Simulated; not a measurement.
**Al3Au: convergence with k mesh**

Crystal: Al3Au.

```
Au Al
1.0
    -2.02533    2.02533    4.05660
     2.02533   -2.02533    4.05660
     2.02533    2.02533   -4.05660
Au Al
1 3
Direct
  0.00708 0.99517 0.00214
  0.50900 0.50760 0.99975
  0.25261 0.75989 0.49439
  0.73829 0.24193 0.48663
```

The cell comes from a database or a generator and needn't be the stable form of this composition.

The cell isn't the ideal one: atoms moved at random, drawn with an rms of 0.05 Å.

```yaml
Program: an electronic-structure code
Task: convergence study
Functional: r2SCAN
Potentials_or_basis: built-in PAW earlier set
Cutoff: 1050 eV
Density_cutoff: 4200 eV
k_mesh: 2 × 2 × 3
Occupations: cold, width 0.1 eV
Spin: no spin polarisation
```

These are the settings of the first run; the series varies k mesh, with any setting tied to it.

Hardware: 2 threads of Arm Neoverse V2, on a shared host.

Q: The values tried are 2 × 2 × 3, 3 × 3 × 4, 4 × 4 × 4, 4 × 4 × 5, 5 × 5 × 7, 7 × 7 × 8, 8 × 8 × 10, 10 × 10 × 13, 12 × 12 × 15, loosest first. From which on does the largest force stay within 0.005 eV/Å of the tightest run that finished?

A: From 5 × 5 × 7 on.

| k mesh | energy less the tightest run, at zero smearing (meV/atom) | pressure (GPa) | largest force (eV/Å) | SCF cycles | CPU time (s) | peak memory (GiB) |
| --- | --- | --- | --- | --- | --- | --- |
| 2 × 2 × 3 | -44.53 | -2.16 | 0.325 | 11 | 26 | 1 |
| 3 × 3 × 4 | -36.42 | -1.92 | 0.300 | 9 | 36 | 1 |
| 4 × 4 × 4 | 48.37 | -2.93 | 0.276 | 10 | 56 | 1.1 |
| 4 × 4 × 5 | -3.54 | -2.66 | 0.303 | 9 | 61 | 1.1 |
| 5 × 5 × 7 | -4.88 | -2.31 | 0.298 | 9 | 120 | 1.2 |
| 7 × 7 × 8 | 1.43 | -2.39 | 0.293 | 9 | 230 | 1.7 |
| 8 × 8 × 10 | -1.36 | -2.36 | 0.296 | 9 | 370 | 2.3 |
| 10 × 10 × 13 | 0.00 | -2.42 | 0.296 | 9 | 720 | 3.8 |
| 12 × 12 × 15 | timed out after 450 s | - | - | - | - | - |

Against the tightest run, the pressure stays within 0.1 GPa from 7 × 7 × 8 on. Not settled before the last step: the energy (to 1 meV/atom). Meshes of other sizes hit other points, so gaps and Fermi surfaces needn't settle smoothly. The tightest run that finished is the yardstick and may itself not be fully converged.

Caveat, for the tightest run too: the PAW data sets come from PBE, with cores solved anew for the run's functional, which leaves a small shift of forces and pressure. The run has no spin-orbit coupling, so splittings on Au are missing.
